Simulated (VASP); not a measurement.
Input of a VASP 6.6.1 run:

Contents of run.py:

```python
from ase.calculators.vasp import Vasp
from ase.dft.bandgap import bandgap
from ase.io import read

atoms = read('POSCAR')
calc = Vasp(
    directory='calc',
    xc='pbesol',
    pp='PBE',
    setups='gw',
    prec='Accurate',
    encut=550,
    ediff=1e-07,
    ismear=0,
    sigma=0.1,
    lreal=False,
    lasph=True,
    nelm=60,
    algo='Fast',
    isif=2,
    lwave=False,
    lcharg=True,
    lelf=True,
    lvhar=True,
    kpts=[9, 9, 6],
    gamma=True,
)
atoms.calc = calc

print('energy (eV):', atoms.get_potential_energy())
print('free energy (eV):', atoms.get_potential_energy(force_consistent=True))
print('forces (eV/A):')
print(atoms.get_forces())
print('stress (eV/A^3, Voigt):', atoms.get_stress())
print('Fermi level (eV):', calc.get_fermi_level())
gap, top, bottom = bandgap(calc)
print('band gap (eV):', gap, 'from (spin, k, band)', top, 'to', bottom)
```

POSCAR

```
CaH2O2
1.0
    3.5890000000      0.0000000000      0.0000000000
   -1.7945000000      3.1081651742      0.0000000000
    0.0000000000      0.0000000000      4.9110000000
Ca O H
1 2 2
Direct
    0.0000000000      0.0000000000      0.0000000000
    0.6666666667      0.3333333333      0.2341000000
    0.3333333333      0.6666666667      0.7659000000
    0.6666666667      0.3333333333      0.4285000000
    0.3333333333      0.6666666667      0.5715000000
```

Potentials or basis: VASP PAW PBE potentials, release 64 (Ca_sv_GW, O_GW, H_GW).

Command:

```console
$ python run.py
```

Problem. Estimate the largest force.

Solution. 1.157 eV/Å.

Problem. Predict the band gap on the k mesh.

Solution. 4.09 eV, direct.

Forces on the atoms (eV/Å):
```
Ca   0.000  0.000  0.000
O    0.000  0.000 -1.157
O    0.000  0.000  1.157
H    0.000  0.000  1.063
H    0.000  0.000 -1.063
```

Caveat: the PAW data sets were made with another functional, which shifts forces and pressure a little; an odd mesh through Γ misses points on the zone boundary, where band edges often lie.

Cost: the PBEsol single point behind this (5 atoms in its input) took 44 s (wall time) on one MPI rank of Intel Xeon 6975P-C (Granite Rapids). The host was shared with other jobs, which can slow a run.
